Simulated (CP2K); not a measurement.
## SiRu under changes of volume

One of the cells (12.399 Å³/atom); the others are scaled copies at fixed shape and fractional positions:

```
CELL_PARAMETERS angstrom
2.91612 0.00000 0.00000
0.00000 2.91612 0.00000
0.00000 0.00000 2.91612
ATOMIC_POSITIONS crystal
Ru 0.00000 0.00000 0.00000
Si 0.50000 0.50000 0.50000
```

The cell comes from a database or a generator and needn't be the stable form of this composition.

- Program: CP2K 2026.2
- Functional: PBE
- Potentials or basis: POTENTIAL_UZH Ru GTH-PBE-q16, Si GTH-PBE-q4; TZVP-MOLOPT-PBE-GTH basis
- Density cutoff: 6123 eV
- k mesh: 9 × 9 × 9
- Occupations: fermi-dirac, width 0.05 eV
- Spin: no spin polarisation

```csv
volume (Å³/atom),energy over the lowest point (meV/atom),pressure (GPa)
11.655,86.44,27.9
11.903,49.19,20.3
12.151,23.11,13.5
12.399,7.06,7.4
12.647,0.00,1.9
12.895,?,?
13.143,9.22,-7.4
```

Question: What does the run at 12.895 Å³/atom give?

Answer: Energy over the lowest point 1.00 meV/atom; pressure -3.0 GPa.

Worked out: A Birch-Murnaghan fit of order 3 (a polynomial in V^(-2/3)) to the other rows has its minimum at 12.74 Å³/atom with B0 = V·E''(V) = 257 GPa and B' = 4.6. It gives 0.99 meV/atom at 12.895 Å³/atom, against the run's 1.00, and -dE/dV = -3.1 GPa, against -3.0.

Energies are extrapolated to zero smearing.

Caveats: the basis of atomic orbitals isn't converged, which shifts pressures, moduli and gaps.

Cost: 7 timed runs behind this (PBE single point; inputs of 2 atoms) took 56 to 74 s of wall time each (median 62 s), on one thread of Arm Neoverse V1. Launch command: `OMP_NUM_THREADS=1 cp2k.psmp -i siru_eos.inp -o siru_eos.out`. The hosts were shared, so the times are rough.
